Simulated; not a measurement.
WS$_{2}$: Mo on a W site

The calculation used DFT PBE, scalar-relativistic, plane waves, PAW. Settings: 420 eV cutoff, 2×2×2 k-mesh, Gaussian smearing of 0.01 eV, collinear spin.

Host crystal, relaxed:

```
W S
1.0
     3.18778    0.00000    0.00000
    -1.59389    2.76069    0.00000
     0.00000    0.00000   14.87128
W S
2 4
Direct
  0.33333 0.66667 0.25000
  0.66667 0.33333 0.75000
  0.33333 0.66667 0.64435
  0.66667 0.33333 0.14435
  0.33333 0.66667 0.85565
  0.66667 0.33333 0.35565
```

Supercell of 42 atoms, rows in host cell vectors: -2 1 0; -1 -3 0; 0 0 1. Atoms relax at the host's cell, keeping the symmetry that the supercell leaves at the site. The cell is small, so energies carry finite-size errors of tenths of an eV. The host's Kohn–Sham gap is 1.63 eV. Atoms are taken from and returned to the elements' standard states. Charged cells are corrected for image charges with the computed static dielectric tensor (mean 8.8) and aligned with the host's potential at far atoms (alignment terms reach 0.51 eV; the program doubts the alignment in some charges, where it is up to 0.51 eV). No band-filling term is added, and the Fermi level counts from the host's valence band top.

Spin-orbit coupling is left out, which matters for the bands and energies of heavy elements. Starting moments were lost in some runs.

Defect: Mo on a W site set at (0.333, 0.667, 0.250) of the host cell. Before relaxation its nearest neighbours are 6 S at 2.42 Å.

```json
{"charge": "+1", "E_f at the valence band top (eV)": "-0.44", "over the neutral state (eV)": "-0.24", "moment (μB)": "0.00", "largest move (Å)": "0.01", "atoms near the site": "6 S at 2.42 Å"}
{"charge": "0", "E_f at the valence band top (eV)": "-0.20", "over the neutral state (eV)": "0.00", "moment (μB)": "0.00", "largest move (Å)": "0.01", "atoms near the site": "6 S at 2.42 Å"}
{"charge": "-1", "E_f at the valence band top (eV)": "1.27", "over the neutral state (eV)": "1.47", "moment (μB)": "0.00", "largest move (Å)": "0.01", "atoms near the site": "6 S at 2.43 Å"}
```

Among the charges computed the stable one is +1 at the valence band top, changing to 0 at 0.24 eV, changing to -1 at 1.47 eV. In charge +1, -1 the cell has partly filled bands: a level of the defect may be part filled, the carrier may sit in the host's bands, or levels may cross between the k points, so transitions that involve it are doubtful. Without the alignment that the program doubts, the level (+1/0) would lie at -0.27 eV, outside the gap, so these runs don't decide whether the defect changes charge there. Without the alignment that the program doubts, the level (0/-1) would lie at 1.87 eV, outside the gap, so these runs don't decide whether the defect changes charge there.

Time and hardware: 7 of the runs behind this took 3.3 s to 4.2 min of wall time each (median 25 s), on 1 to 10 threads of Arm Neoverse V1 or Intel Xeon Platinum 8259CL (Skylake/Cascade Lake), where recorded. Of these: PBE single point, 21 s on 4 threads; PBE relaxation (3 runs), 2.8 to 4.2 min each on 4 threads. Launch command of the longest: `dft run input.yaml --threads 4 --pin off --max-ram 6144MiB --backend cpu --events-out ev --progress --plain --runs-dir out`. Each time covers all that its run computed. Some machines were shared, so the times are rough. The program was a development build.
